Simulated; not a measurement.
# An input for NaVAsO5

```yaml
crystal:
  lattice:
    - [6.807046, 0.0, 0.0]
    - [0.0, 8.879776, 0.0]
    - [-3.004395, 0.0, 6.559072]
  atoms:
    - { symbol: Na, position: [0.24241, 0.577531, 0.233251] }
    - { symbol: Na, position: [0.75759, 0.077531, 0.266749] }
    - { symbol: Na, position: [0.75759, 0.422469, 0.766749] }
    - { symbol: Na, position: [0.24241, 0.922469, 0.733251] }
    - { symbol: V, position: [0.744294, 0.74165, 0.51717], spin: 1.0 }
    - { symbol: V, position: [0.255706, 0.24165, 0.98283], spin: 1.0 }
    - { symbol: V, position: [0.255706, 0.25835, 0.48283], spin: 1.0 }
    - { symbol: V, position: [0.744294, 0.75835, 0.01717], spin: 1.0 }
    - { symbol: As, position: [0.248964, 0.565857, 0.747731] }
    - { symbol: As, position: [0.751036, 0.065857, 0.752269] }
    - { symbol: As, position: [0.751036, 0.434143, 0.252269] }
    - { symbol: As, position: [0.248964, 0.934143, 0.247731] }
    - { symbol: O, position: [0.432176, 0.693123, 0.906452] }
    - { symbol: O, position: [0.567824, 0.193123, 0.593548] }
    - { symbol: O, position: [0.567824, 0.306877, 0.093548] }
    - { symbol: O, position: [0.432176, 0.806877, 0.406452] }
    - { symbol: O, position: [0.635517, 0.541245, 0.380328] }
    - { symbol: O, position: [0.364483, 0.041245, 0.119672] }
    - { symbol: O, position: [0.364483, 0.458755, 0.619672] }
    - { symbol: O, position: [0.635517, 0.958755, 0.880328] }
    - { symbol: O, position: [0.75176, 0.690837, 0.750785] }
    - { symbol: O, position: [0.24824, 0.190837, 0.749215] }
    - { symbol: O, position: [0.24824, 0.309163, 0.249215] }
    - { symbol: O, position: [0.75176, 0.809163, 0.250785] }
    - { symbol: O, position: [0.847863, 0.957184, 0.609378] }
    - { symbol: O, position: [0.152137, 0.457184, 0.890622] }
    - { symbol: O, position: [0.152137, 0.042816, 0.390622] }
    - { symbol: O, position: [0.847863, 0.542816, 0.109378] }
    - { symbol: O, position: [0.052371, 0.82031, 0.077157] }
    - { symbol: O, position: [0.947629, 0.32031, 0.422843] }
    - { symbol: O, position: [0.947629, 0.17969, 0.922843] }
    - { symbol: O, position: [0.052371, 0.67969, 0.577157] }
magnetization:
  spin_polarized: true
kpoints:
  mp_grid: { grid: [6, 4, 5] }
scf:
  max_iter: 50
hamiltonian:
  xc: pbe
  pseudopotentials: { kind: paw }
output:
  forces: true
  stress: true
  populations: true
  efg:
    quadrupole_moments_barn: { Na: 0.104, V: -0.052, As: 0.311, O: -0.02558 }
    contact_densities: true
```

```sh
dft run input.yaml --threads 4 --pin off --max-ram 10240MiB --backend cpu --events-out ev --progress --plain --runs-dir out
```

**Question.** Does this calculation finish, and if not, why?

**Answer.** The program refused the input. The input holds no occupation method. The program says:

```
Error: YAML parse error: `scf.occupations.method` is required: fixed only where the cell keeps a band gap throughout the run, explicit beside scf.occupations.values (under evaluate: without them), else a smearing such as fermi_dirac (scf.occupations.width is optional; its entry in the input reference gives the default)
```

Against a sound input the change was `scf.occupations`: {method: fermi_dirac, width: 0.05} → not typed; `scf.max_iter`: not typed → 50.

With the sound settings the run converges and gives V_zz (10²¹ V/m²) Na 1.06 (η 0.28), V -1.93 (η 0.30), As -1.25 (η 0.33), O13 13.74 (η 0.18), O17 13.20 (η 0.27), O21 0.92 (η 0.80), among others; a site carries the number of its first atom in the input. The largest force is 1.0 eV/Å, so the atoms aren't at the calculated equilibrium and relaxing them would move these values. With no gap above 0.1 eV, as in a metal, the gradients converge slowly in k; expect changes of a tenth or more on a denser mesh. Semilocal functionals can leave a metal where correlation in the d or f shell opens a gap in the real compound, and that would change the values at and beside V. All moments are parallel here, as the start or the cell imposes; many such compounds order antiparallel, where fields and spin densities carried over to other atoms largely cancel. The magnetic order is the one that the run reached from its start moments, not necessarily the measured one (the real compound may not order at all).
